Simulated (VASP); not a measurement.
# ZrS2 (P-3m1) in VASP: a series of runs, part 2 of 2

VASP 6.6.1.

### Step 4. Band structure, PBEsol

File INCAR:

```
PREC = Accurate
ENCUT = 520
EDIFF = 1E-6
ISMEAR = 0
SIGMA = 0.02
LREAL = False
LASPH = True
NELM = 100
ALGO = Normal
ISIF = 2
LWAVE = False
LCHARG = False
LMAXMIX = 4
GGA = PS
```

File KPOINTS:

```
Automatic mesh
0
Gamma
  8 8 6
```

File POSCAR:

```
ZrS2
1.0
    3.6913825498      0.0000000000      0.0000000000
   -1.8456912749      3.1968310632      0.0000000000
    0.0000000000      0.0000000000      6.0410770100
Zr S
1 2
Direct
    0.0000000000      0.0000000000      0.0000000000
    0.3333333333      0.6666666667      0.2379099700
    0.6666666667      0.3333333333      0.7620900300
```

File KPOINTS_OPT:

```
path GMKGALHA,LM,KH
20
line-mode
reciprocal
 0.0000000000  0.0000000000  0.0000000000  G
 0.5000000000  0.0000000000  0.0000000000  M

 0.5000000000  0.0000000000  0.0000000000  M
 0.3333333333  0.3333333333  0.0000000000  K

 0.3333333333  0.3333333333  0.0000000000  K
 0.0000000000  0.0000000000  0.0000000000  G

 0.0000000000  0.0000000000  0.0000000000  G
 0.0000000000  0.0000000000  0.5000000000  A

 0.0000000000  0.0000000000  0.5000000000  A
 0.5000000000  0.0000000000  0.5000000000  L

 0.5000000000  0.0000000000  0.5000000000  L
 0.3333333333  0.3333333333  0.5000000000  H

 0.3333333333  0.3333333333  0.5000000000  H
 0.0000000000  0.0000000000  0.5000000000  A

 0.5000000000  0.0000000000  0.5000000000  L
 0.5000000000  0.0000000000  0.0000000000  M

 0.3333333333  0.3333333333  0.0000000000  K
 0.3333333333  0.3333333333  0.5000000000  H
```

Run with:

```
> cat potpaw_PBE.64/Zr_sv/POTCAR potpaw_PBE.64/S/POTCAR > POTCAR
> mpirun -np 1 vasp_std > vasp.out
```

It converged, with:

| Property | Result |
| --- | --- |
| Free energy | -22.5357 eV |
| Pressure | -2.5 GPa |
| Largest force | 0.136 eV/Å |
| Band gap on the k mesh | 0.96 eV, indirect (least direct gap 1.59 eV) |
| Band gap along the path | 0.96 eV, indirect (least direct gap 1.59 eV) |

Forces on the atoms (eV/Å):
```
Zr   0.000  0.000  0.000
S    0.000  0.000 -0.136
S    0.000  0.000  0.136
```

Stress tensor (GPa, compression positive):
```
-3.08  0.00  0.00
 0.00 -3.08  0.00
 0.00  0.00 -1.27
```

Levels at the corners of the path, in eV from the valence-band top:
| point | band 8 | band 9 | band 10 | band 11 | band 12 | band 13 | band 14 | band 15 | band 16 |
| --- | --- | --- | --- | --- | --- | --- | --- | --- | --- |
| Γ | -2.78 | -2.78 | -0.08 | -0.08 | -0.05 | 1.54 | 1.54 | 2.37 | 5.01 |
| M | -2.60 | -2.46 | -2.39 | -1.68 | -1.18 | 1.13 | 3.21 | 3.47 | 5.70 |
| M | -2.60 | -2.46 | -2.39 | -1.68 | -1.18 | 1.13 | 3.21 | 3.47 | 5.70 |
| K | -3.31 | -3.31 | -2.00 | -2.00 | -1.43 | 2.14 | 3.15 | 3.15 | 4.98 |
| K | -3.31 | -3.31 | -2.00 | -2.00 | -1.43 | 2.14 | 3.15 | 3.15 | 4.98 |
| Γ | -2.78 | -2.78 | -0.08 | -0.08 | -0.05 | 1.54 | 1.54 | 2.37 | 5.01 |
| Γ | -2.78 | -2.78 | -0.08 | -0.08 | -0.05 | 1.54 | 1.54 | 2.37 | 5.01 |
| A | -2.76 | -2.76 | -1.61 | -0.18 | -0.18 | 1.51 | 1.51 | 2.69 | 5.30 |
| A | -2.76 | -2.76 | -1.61 | -0.18 | -0.18 | 1.51 | 1.51 | 2.69 | 5.30 |
| L | -3.10 | -2.57 | -2.23 | -0.98 | -0.81 | 0.96 | 3.20 | 3.47 | 5.30 |
| L | -3.10 | -2.57 | -2.23 | -0.98 | -0.81 | 0.96 | 3.20 | 3.47 | 5.30 |
| H | -3.44 | -3.08 | -1.88 | -1.76 | -1.76 | 2.24 | 2.89 | 2.89 | 5.51 |
| H | -3.44 | -3.08 | -1.88 | -1.76 | -1.76 | 2.24 | 2.89 | 2.89 | 5.51 |
| A | -2.76 | -2.76 | -1.61 | -0.18 | -0.18 | 1.51 | 1.51 | 2.69 | 5.30 |
| L | -3.10 | -2.57 | -2.23 | -0.98 | -0.81 | 0.96 | 3.20 | 3.47 | 5.30 |
| M | -2.60 | -2.46 | -2.39 | -1.68 | -1.18 | 1.13 | 3.21 | 3.47 | 5.69 |
| K | -3.31 | -3.31 | -2.00 | -2.00 | -1.43 | 2.14 | 3.15 | 3.15 | 4.98 |
| H | -3.44 | -3.08 | -1.88 | -1.76 | -1.76 | 2.24 | 2.89 | 2.89 | 5.51 |

Caveat: the PAW data sets were made with another functional, which shifts forces and pressure a little; this functional lacks dispersion, which binds the layers, so the pressure and a relaxed spacing across them are unreliable.

### Step 5. Band structure, r2SCAN

INCAR: that of step 4 with these lines changed.

```diff
@@ -13,2 +13,3 @@
 LMAXMIX = 4
-GGA = PS
+METAGGA = R2SCAN
+LMIXTAU = True
```

KPOINTS is that of step 4.

POSCAR is that of step 4.

KPOINTS_OPT is that of step 4.

Run with:

```
> cat potpaw_PBE.64/Zr_sv/POTCAR potpaw_PBE.64/S/POTCAR > POTCAR
> mpirun -np 1 vasp_std > vasp.out
```

Results (log left out):

| Item | Value |
| --- | --- |
| Free energy | -44.1614 eV |
| Pressure | 0.0 GPa |
| Largest force | 0.018 eV/Å |
| Band gap on the k mesh | 1.34 eV, indirect (least direct gap 1.96 eV) |
| Band gap along the path | 1.34 eV, indirect (least direct gap 1.96 eV) |

Forces on the atoms (eV/Å):
```
Zr   0.000  0.000  0.000
S    0.000  0.000 -0.018
S    0.000  0.000  0.018
```

Stress tensor (GPa, compression positive):
```
-0.09  0.00  0.00
 0.00 -0.09  0.00
 0.00  0.00  0.05
```

Levels at the corners of the path, in eV from the valence-band top:
| point | band 9 | band 10 | band 11 | band 12 | band 13 | band 14 | band 15 | band 16 |
| --- | --- | --- | --- | --- | --- | --- | --- | --- |
| Γ | -2.89 | -0.11 | -0.11 | -0.05 | 1.91 | 1.91 | 2.80 | 5.35 |
| M | -2.55 | -2.39 | -1.71 | -1.23 | 1.50 | 3.62 | 3.90 | 6.03 |
| M | -2.55 | -2.39 | -1.71 | -1.23 | 1.50 | 3.62 | 3.90 | 6.04 |
| K | -3.35 | -2.03 | -2.03 | -1.47 | 2.55 | 3.54 | 3.54 | 5.35 |
| K | -3.35 | -2.03 | -2.03 | -1.47 | 2.55 | 3.54 | 3.54 | 5.35 |
| Γ | -2.89 | -0.11 | -0.11 | -0.05 | 1.91 | 1.91 | 2.80 | 5.35 |
| Γ | -2.89 | -0.11 | -0.11 | -0.05 | 1.91 | 1.91 | 2.80 | 5.35 |
| A | -2.86 | -1.61 | -0.21 | -0.21 | 1.88 | 1.88 | 3.15 | 5.64 |
| A | -2.86 | -1.61 | -0.21 | -0.21 | 1.88 | 1.88 | 3.15 | 5.64 |
| L | -2.66 | -2.26 | -1.03 | -0.83 | 1.34 | 3.60 | 3.90 | 5.64 |
| L | -2.66 | -2.26 | -1.03 | -0.83 | 1.34 | 3.60 | 3.90 | 5.64 |
| H | -3.10 | -1.91 | -1.81 | -1.81 | 2.65 | 3.30 | 3.30 | 5.85 |
| H | -3.10 | -1.91 | -1.81 | -1.81 | 2.65 | 3.30 | 3.30 | 5.85 |
| A | -2.86 | -1.61 | -0.21 | -0.21 | 1.88 | 1.88 | 3.15 | 5.64 |
| L | -2.66 | -2.26 | -1.03 | -0.83 | 1.34 | 3.60 | 3.90 | 5.64 |
| M | -2.55 | -2.39 | -1.71 | -1.23 | 1.50 | 3.62 | 3.90 | 6.03 |
| K | -3.35 | -2.03 | -2.03 | -1.47 | 2.55 | 3.54 | 3.54 | 5.35 |
| H | -3.10 | -1.91 | -1.81 | -1.81 | 2.65 | 3.30 | 3.30 | 5.85 |

Caveat: the PAW data sets were made with another functional, which shifts forces and pressure a little.

### Step 6. Band structure, TB-mBJ

POSCAR is that of step 5.

File INCAR.step1:

```
PREC = Accurate
ENCUT = 520
EDIFF = 1E-5
ISMEAR = 0
SIGMA = 0.02
LREAL = False
LASPH = True
NELM = 100
ALGO = Normal
ISIF = 2
LWAVE = True
LCHARG = False
LMAXMIX = 4
GGA = PE
```

File INCAR.step2:

```
PREC = Accurate
ENCUT = 520
EDIFF = 1E-6
ISMEAR = 0
SIGMA = 0.02
LREAL = False
LASPH = True
NELM = 100
ALGO = Normal
ISIF = 2
LWAVE = False
LCHARG = False
LMAXMIX = 4
METAGGA = MBJ
ISTART = 1
```

KPOINTS is that of step 5.

KPOINTS_OPT is that of step 5.

Potentials or basis: VASP PAW PBE potentials, release 64 (Zr_sv, S).

Run with:

```
> cat potpaw_PBE.64/Zr_sv/POTCAR potpaw_PBE.64/S/POTCAR > POTCAR
> cp INCAR.step1 INCAR
> mpirun -np 1 vasp_std > vasp.out
> cp INCAR.step2 INCAR
> mpirun -np 1 vasp_std > vasp.out
```

The run converged. Its results:

```yaml
Band_gap_on_the_k_mesh: 1.58 eV, indirect (least direct gap 2.07 eV)
Band_gap_along_the_path: 1.58 eV, indirect (least direct gap 2.07 eV)
```

Levels at the corners of the path, in eV from the valence-band top:
```tsv
point	band 8	band 9	band 10	band 11	band 12	band 13	band 14	band 15	band 16
Γ	-2.83	-2.83	-0.19	-0.19	-0.04	2.04	2.04	2.96	5.17
M	-2.52	-2.43	-2.16	-1.49	-1.19	1.71	3.60	3.89	5.76
M	-2.52	-2.43	-2.16	-1.49	-1.19	1.71	3.60	3.89	5.76
K	-3.11	-3.11	-1.84	-1.84	-1.40	2.71	3.53	3.53	5.21
K	-3.11	-3.11	-1.84	-1.84	-1.40	2.71	3.53	3.53	5.21
Γ	-2.83	-2.83	-0.19	-0.19	-0.04	2.04	2.04	2.96	5.17
Γ	-2.83	-2.83	-0.19	-0.19	-0.04	2.04	2.04	2.96	5.17
A	-2.81	-2.81	-1.36	-0.28	-0.28	2.02	2.02	3.27	5.40
A	-2.81	-2.81	-1.36	-0.28	-0.28	2.02	2.02	3.27	5.40
L	-2.85	-2.62	-2.09	-1.03	-0.75	1.58	3.59	3.89	5.45
L	-2.85	-2.62	-2.09	-1.03	-0.75	1.58	3.59	3.89	5.45
H	-3.18	-2.88	-1.74	-1.70	-1.70	2.78	3.36	3.36	5.62
H	-3.18	-2.88	-1.74	-1.70	-1.70	2.78	3.36	3.36	5.62
A	-2.81	-2.81	-1.36	-0.28	-0.28	2.02	2.02	3.27	5.40
L	-2.85	-2.62	-2.09	-1.03	-0.75	1.58	3.59	3.89	5.45
M	-2.52	-2.43	-2.16	-1.49	-1.19	1.71	3.60	3.89	5.76
K	-3.11	-3.11	-1.84	-1.84	-1.40	2.71	3.53	3.53	5.21
H	-3.18	-2.88	-1.74	-1.70	-1.70	2.78	3.36	3.36	5.62
```

Caveat: the PAW data sets were made with another functional, which shifts forces and pressure a little.

### Step 7. Overview

```csv
level,potentials or basis,gap on the mesh (eV),pressure (GPa),largest force (eV/Å)
LDA,"VASP PAW LDA potentials, release 64 (Zr_sv, S)",0.91,-4.5,0.28
PBE,"VASP PAW PBE potentials, release 64 (Zr_sv, S)",1.03,0.5,0.05
PBEsol,"VASP PAW PBE potentials, release 64 (Zr_sv, S)",0.96,-2.5,0.14
r2SCAN,"VASP PAW PBE potentials, release 64 (Zr_sv, S)",1.34,0.0,0.02
TB-mBJ,"VASP PAW PBE potentials, release 64 (Zr_sv, S)",1.58,-,-
```

Alike in all rows: task band structure; no spin polarisation; cell as given; k mesh 8 × 8 × 6; cutoff (eV) 520; smearing gaussian 0.02 eV.

Caveats: the PAW data sets were made with another functional, which shifts forces and pressure a little (some runs); this functional lacks dispersion, which binds the layers, so the pressure and a relaxed spacing across them are unreliable (some runs).

Total energies depend on the potentials used, so only differences within one code and one set of settings carry meaning.

### Step 8. How close it comes

Step 2. Against the measured gap of ZrS2, 1.68 eV (indirect; quoted in “Stress-Tuned Optical Transitions in Layered 1T-MX2 (M= Hf, Zr, Sn; X= S, Se) Crystals”, 2022, arxiv:2210.12074), the calculated 0.90 eV is off by -0.78 eV. Spin-orbit coupling on Zr is left out. The value is that of LDA, without temperature or zero-point motion. Semilocal functionals fall short of measured gaps as a rule. The cell is a database's relaxed one, not the measured one, which moves gaps too.

Step 3. A measured gap of ZrS2 is 1.68 eV (indirect; quoted in “Stress-Tuned Optical Transitions in Layered 1T-MX2 (M= Hf, Zr, Sn; X= S, Se) Crystals”, 2022, arxiv:2210.12074); the calculated 1.03 eV misses it by -0.65 eV. Spin-orbit coupling on Zr is left out. The value is that of PBE, without temperature or zero-point motion. Semilocal functionals fall short of measured gaps as a rule. The cell is a database's relaxed one, not the measured one, which moves gaps too.

Step 4. A measured gap of ZrS2 is 1.68 eV (indirect; quoted in “Stress-Tuned Optical Transitions in Layered 1T-MX2 (M= Hf, Zr, Sn; X= S, Se) Crystals”, 2022, arxiv:2210.12074); the calculated 0.96 eV misses it by -0.72 eV. Spin-orbit coupling on Zr is left out. The value is that of PBEsol, without temperature or zero-point motion. Semilocal functionals fall short of measured gaps as a rule. The cell is a database's relaxed one, not the measured one, which moves gaps too.

Step 5. A measured gap of ZrS2 is 1.68 eV (indirect; quoted in “Stress-Tuned Optical Transitions in Layered 1T-MX2 (M= Hf, Zr, Sn; X= S, Se) Crystals”, 2022, arxiv:2210.12074); the calculated 1.34 eV misses it by -0.34 eV. Spin-orbit coupling on Zr is left out. The value is that of r2SCAN, without temperature or zero-point motion. The cell is a database's relaxed one, not the measured one, which moves gaps too.

Step 6. Against the measured gap of ZrS2, 1.68 eV (indirect; quoted in “Stress-Tuned Optical Transitions in Layered 1T-MX2 (M= Hf, Zr, Sn; X= S, Se) Crystals”, 2022, arxiv:2210.12074), the calculated 1.58 eV is off by -0.10 eV. Spin-orbit coupling on Zr is left out. The value is that of TB-mBJ, without temperature or zero-point motion. The cell is a database's relaxed one, not the measured one, which moves gaps too.
